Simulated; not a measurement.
**Mn$_{3}$AlN: which magnetic state is lowest?**

Method: DFT PBE, scalar-relativistic, plane waves, PAW.

```
Mn Al N
1.0
     3.76964    0.00000    0.00000
     0.00000    3.76964    0.00000
     0.00000    0.00000    3.76964
Mn Al N
3 1 1
Direct
  0.50000 0.00000 0.00000
  0.00000 0.50000 0.00000
  0.00000 0.00000 0.50000
  0.50000 0.50000 0.50000
  0.00000 0.00000 0.00000
```

| Item | Value |
| --- | --- |
| plane-wave cutoff | 420 eV |
| Γ-centred k-mesh | 10×10×10 |
| occupation rule | Gaussian smearing, 0.1 eV |
| list of starting moments (μB, in atom order) | 4 4 4 0 0 |
| check for lower electronic states after the SCF | off |

Each order was relaxed in cell and atoms. A propagation vector, in units of the reciprocal vectors, doubles the cell, which takes an equally dense mesh. Site moments are spin moments in atom-centred spheres that scale with the neighbour distance. The states are those that the runs reached from these starts; a lower one can exist.

Q: Starts tried: no spin; ferromagnetic; antiferromagnetic, doubled cell, propagation vector (1/2, 1/2, 1/2). Which state comes out lowest, and what are the moments?

A: The lowest state is antiferromagnetic, reached from the start “antiferromagnetic, doubled cell, propagation vector (1/2, 1/2, 1/2)”, with site moments (μB) Mn +1.19 (×3), Mn -1.19 (×3).

```json
{"start": "no spin", "ends": "non-magnetic", "energy above lowest (meV/atom)": "74.8", "site moments (μB)": "none over 0.05", "gap on mesh (eV)": "metal", "volume (Å³/atom)": "10.54"}
{"start": "ferromagnetic", "ends": "ferromagnetic", "energy above lowest (meV/atom)": "3.98", "site moments (μB)": "Mn +0.85 (×3), Al -0.06, N -0.07", "gap on mesh (eV)": "metal", "volume (Å³/atom)": "10.65"}
{"start": "antiferromagnetic, doubled cell, propagation vector (1/2, 1/2, 1/2)", "ends": "antiferromagnetic", "energy above lowest (meV/atom)": "0.00", "site moments (μB)": "Mn +1.19 (×3), Mn -1.19 (×3)", "gap on mesh (eV)": "metal", "volume (Å³/atom)": "10.81"}
```

Cost: 3 runs of about 5.3 core-minutes in all, on Arm Neoverse V2 (shared hosts).